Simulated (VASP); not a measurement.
Runs of VASP 6.6.1 on GaSb. The structure is cubic, space group F-43m (No. 216). Conventional cell: a = 6.118 Å, b = 6.118 Å, c = 6.118 Å, α = 90.00°, β = 90.00°, γ = 90.00°. Around Sb (site symmetry -43m) lie 4 Ga at 2.65 Å. Ga (site symmetry -43m) has 4 Sb at 2.65 Å as nearest neighbours. 

```tsv
task	level	potentials or basis	spin	cell	k mesh	cutoff (eV)	smearing	monkhorst-Pack mesh	other keys	gap on the mesh (eV)	pressure (GPa)
single point	SCAN+D3	VASP PAW PBE potentials, release 64 (Sb, Ga_d)	off	as given	8 × 8 × 8	520	gaussian 0.05 eV	yes	shifted = yes	-	-0.3
atomic charges	PBEsol+D3	VASP PAW PBE potentials, release 64 (Sb, Ga_d)	off	volume scaled by 1.08	8 × 8 × 8	520	gaussian 0.01 eV	-	-	none	(a)
density of states	BLYP	VASP PAW PBE potentials, release 64 (Sb, Ga_h)	off	volume scaled by 1.08	8 × 8 × 8	900	fermi-dirac 0.1 eV	-	-	none	1.6
electric field gradients	BLYP+D3(BJ)	VASP PAW PBE potentials, release 64 (Sb, Ga_d)	collinear, ferromagnetic start, SOC	atoms moved at random, drawn with an rms of 0.1 Å	6 × 6 × 6	520	tetrahedron	-	-	-	1.0
```

Problem. Estimate the missing entries.

Solution. (a) -4.2.

Caveats: the PAW data sets were made with another functional, which shifts forces and pressure a little; pairwise dispersion overbinds metals, which lowers pressure and volume (some runs).

A k mesh can miss the band edges, and rows without SOC leave out spin-orbit coupling on Ga, Sb.

A gap of «none» marks a metal or a gap under the smearing width.

Runs at the PBE level aren't shown here.

Time and hardware: 4 timed runs behind this (inputs of 2 atoms) took 33 s to 6.2 min of wall time each, on one MPI rank of Intel Xeon Platinum 8559C (Emerald Rapids). Of these: SCAN+D3 single point, 3.7 min. Launch command of the longest: `mpirun -np 1 vasp_ncl > vasp.out`. The hosts were shared, so the times are rough.
